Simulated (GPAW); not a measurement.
Crystal: Se.

```xyz
3
Lattice="4.3662 0.0000 0.0000 -2.1831 3.7812 0.0000 0.0000 0.0000 4.9536" Properties=species:S:1:pos:R:3 pbc="T T T"
Se    1.6910    2.9289    0.0000
Se   -0.4921    0.8523    3.3024
Se    0.9841    0.0000    1.6512
```

```yaml
Program: GPAW 26.7.0
Task: relaxation of cell and atoms
Functional: PBE
Potentials_or_basis: GPAW PAW data sets (gpaw-data 1.2.1)
Cutoff: 600 eV
Basis: pw
k_mesh: 7 × 7 × 6
Occupations: fermi-dirac, width 0.05 eV
Spin: no spin polarisation
```

At the start: pressure 2.8 GPa; volume 27.26 Å³/atom.

Task: How do energy, volume and symmetry change on relaxing?

Result: Over 16 steps the energy falls by 12.8 meV/atom and the volume is 29.65 Å³/atom (+8.8 %); space group P3_121 (No. 152, to 0.05 Å).

Step by step:
| step | energy change (eV) | largest force (eV/Å) | pressure (GPa) | volume (Å³) |
| --- | --- | --- | --- | --- |
| 1 | 0.0000 | 0.4200 | 2.81 | 81.78 |
| 2 | -0.0153 | 0.2499 | 2.01 | 82.34 |
| 3 | -0.0293 | 0.0644 | 0.46 | 83.61 |
| 4 | -0.0300 | 0.0897 | 0.30 | 83.83 |
| 5 | -0.0322 | 0.1258 | -0.05 | 84.54 |
| 6 | -0.0342 | 0.1127 | -0.21 | 85.27 |
| 7 | -0.0355 | 0.0526 | -0.13 | 85.76 |
| 8 | -0.0358 | 0.0122 | 0.02 | 85.76 |
| 9 | -0.0359 | 0.0002 | 0.08 | 85.71 |
| 10 | -0.0359 | 0.0084 | 0.14 | 85.69 |
| 11 | -0.0362 | 0.0221 | 0.22 | 85.76 |
| 12 | -0.0366 | 0.0371 | 0.30 | 86.09 |
| 13 | -0.0373 | 0.0441 | 0.32 | 86.89 |
| 14 | -0.0381 | 0.0311 | 0.21 | 88.02 |
| 15 | -0.0385 | 0.0094 | 0.07 | 88.80 |
| 16 | -0.0385 | 0.0010 | 0.01 | 88.95 |

Final structure:
```
CELL_PARAMETERS angstrom
4.51180 -0.00001 0.00000
-2.25590 3.90733 0.00000
0.00000 0.00000 5.04582
ATOMIC_POSITIONS crystal
Se 0.78047 0.78047 0.00000
Se 0.00000 0.21953 0.66666
Se 0.21953 0.00000 0.33334
```

Caveat: the real-space grid changes only in steps as the cell moves.

The PBE cell relaxation behind this (3 atoms in its input) took 16 min on one thread of Arm Neoverse V1. The host was shared with other jobs, which can slow a run.
